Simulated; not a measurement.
**GaAs: where the heat goes in a short trajectory**

Computed with DFT PBE, scalar-relativistic, plane waves, PAW. Cutoff 420 eV, shifted (0.5, 0.5, 0.5 steps) 2×2×2 k-points, Fermi–Dirac smearing of 0.05 eV. The mesh is coarse. No spin polarisation.

24 atoms start on the lattice sites below (V = 463.1 Å³, 1.00 times the source cell's; static pressure -0.28 GPa, largest force component 0.07 eV/Å) with velocities drawn for 300 K; Langevin thermostat aiming at the same temperature, fixed cell, 90 steps of 3 fs.

```yaml
crystal:
  lattice:
    - [-5.15997, -5.15749, -2.90046]
    - [-5.15997, 5.15749, -2.90046]
    - [0.00000, 0.00000, -8.70137]
  atoms:
    - { symbol: Ga, position: [0.25000, 0.75000, 0.61580] }
    - { symbol: Ga, position: [0.25000, 0.25000, 0.61580] }
    - { symbol: Ga, position: [0.25000, 0.75000, 0.28247] }
    - { symbol: Ga, position: [0.75000, 0.75000, 0.61580] }
    - { symbol: Ga, position: [0.25000, 0.25000, 0.28247] }
    - { symbol: Ga, position: [0.75000, 0.25000, 0.61580] }
    - { symbol: Ga, position: [0.25000, 0.75000, 0.94914] }
    - { symbol: Ga, position: [0.75000, 0.75000, 0.28247] }
    - { symbol: Ga, position: [0.25000, 0.25000, 0.94914] }
    - { symbol: Ga, position: [0.75000, 0.25000, 0.28247] }
    - { symbol: Ga, position: [0.75000, 0.75000, 0.94914] }
    - { symbol: Ga, position: [0.75000, 0.25000, 0.94914] }
    - { symbol: As, position: [0.00000, 0.50000, 0.69937] }
    - { symbol: As, position: [0.00000, 0.00000, 0.69937] }
    - { symbol: As, position: [0.00000, 0.50000, 0.36604] }
    - { symbol: As, position: [0.50000, 0.50000, 0.69937] }
    - { symbol: As, position: [0.00000, 0.00000, 0.36604] }
    - { symbol: As, position: [0.50000, 0.00000, 0.69937] }
    - { symbol: As, position: [0.00000, 0.50000, 0.03270] }
    - { symbol: As, position: [0.50000, 0.50000, 0.36604] }
    - { symbol: As, position: [0.00000, 0.00000, 0.03270] }
    - { symbol: As, position: [0.50000, 0.00000, 0.36604] }
    - { symbol: As, position: [0.50000, 0.50000, 0.03270] }
    - { symbol: As, position: [0.50000, 0.00000, 0.03270] }
```

```csv
t (fs),T (K),kinetic energy (meV/atom),potential energy over the first frame (meV/atom),P with the kinetic part (GPa)
0.0,288,37.2,0.0,-0.08
18.0,275,35.5,5.1,0.10
36.0,283,36.6,14.1,0.52
54.0,225,29.1,21.3,0.83
72.0,193,25.0,26.1,1.04
90.0,261,33.8,28.9,1.16
108.0,226,29.3,34.3,1.24
126.0,300,38.7,33.7,1.19
144.0,404,52.3,27.9,1.08
162.0,358,46.2,23.5,1.01
180.0,322,41.6,20.8,0.97
198.0,273,35.3,25.4,1.13
216.0,208,26.9,28.6,1.16
234.0,274,35.5,28.0,1.17
252.0,269,34.8,30.9,1.33
270.0,272,35.2,29.7,1.35
```

T counts 3N degrees of freedom. Means over every step of the second half, not only the rows shown: T = 304 K, kinetic energy 39.2 meV/atom, potential energy 26.7 meV/atom, P = 1.14 GPa.

**Question.** Does the potential energy follow equipartition for harmonic vibrations?

**Answer.** In a harmonic crystal each vibration holds as much potential as kinetic energy on average; T is counted on all 3N degrees of freedom here, and the thermostat also drives the centre of mass, which has no potential energy, so the share is (N − 1)/N of the kinetic energy, 37.6 meV/atom. The run has 26.7, a ratio of 0.71. The deficit can mean that slow modes haven't yet taken up their share, that the thermostat is still feeding kinetic energy, or that the atoms found a lower arrangement than the start. So short a run gives a rough mean. Electronic entropy is part of the potential energy at this smearing.

**Question.** Split the rise of pressure into the kinetic part and the rest. Can a thermal Grüneisen parameter be estimated?

**Answer.** The program counts the kinetic part as N k_B T/V = 0.22 GPa. The pressure lies 1.43 GPa over the static one in all, so the forces add 1.21 GPa. For a harmonic mode with ω ∝ V^(−γ) and an amplitude that scales with the cell, the forces add (2γ − 2/3)U/V, which needs no equipartition; when U equals the kinetic energy K, this and the kinetic part 2K/(3V) sum to the Mie–Grüneisen γE_th/V. With U = N × 26.7 meV, γ = 1/3 + V ΔP_forces/(2U) = 3.05, for harmonic vibrations a mean over the modes weighted by their potential energy, for uniform scaling of the cell (in a layered or otherwise anisotropic crystal this differs from γ under hydrostatic pressure). Most solids fall between 1 and 3, and tetrahedral, framework and layered ones often lower; anharmonic motion and pressure swings in a cell of 24 atoms make this value uncertain by tenths or more. The mean pressure differs by 0.2 GPa between the two halves of this window, worth 0.4 in γ, so slow motion isn't averaged out and the value is a rough guess.

Cost: 1 run of about 62 core-minutes (earlier runs that led there not counted), on Intel Xeon Processor @ 2.70GHz (shared hosts).

The coordinates describe a dense β-tin-type arrangement, not the zincblende structure GaAs adopts at ambient pressure. The heating therefore probes a high-pressure, metallic form, and the Grüneisen estimate of 3.05 shouldn't be compared with the much smaller value known for ordinary GaAs. There, open tetrahedral bonding allows soft transverse modes with negative Grüneisen parameters, which offset the positive contribution of bond stretching; closer packing largely removes that compensation.

The low potential energy and the large Grüneisen estimate are also linked, because the same energy stands in the denominator. Ordered β-tin GaAs is known to be prone to an orthorhombic distortion, so motion along a soft or unstable coordinate could add pressure at little energetic cost. The pressure of 1.35 GPa in the last frame, above the 1.24 GPa at 108.0 fs despite a lower potential energy, would fit such a drift but doesn't establish it. Nor does the trajectory show that this phase would survive decompression, since the fixed cell blocks the strain that could accompany a transformation.
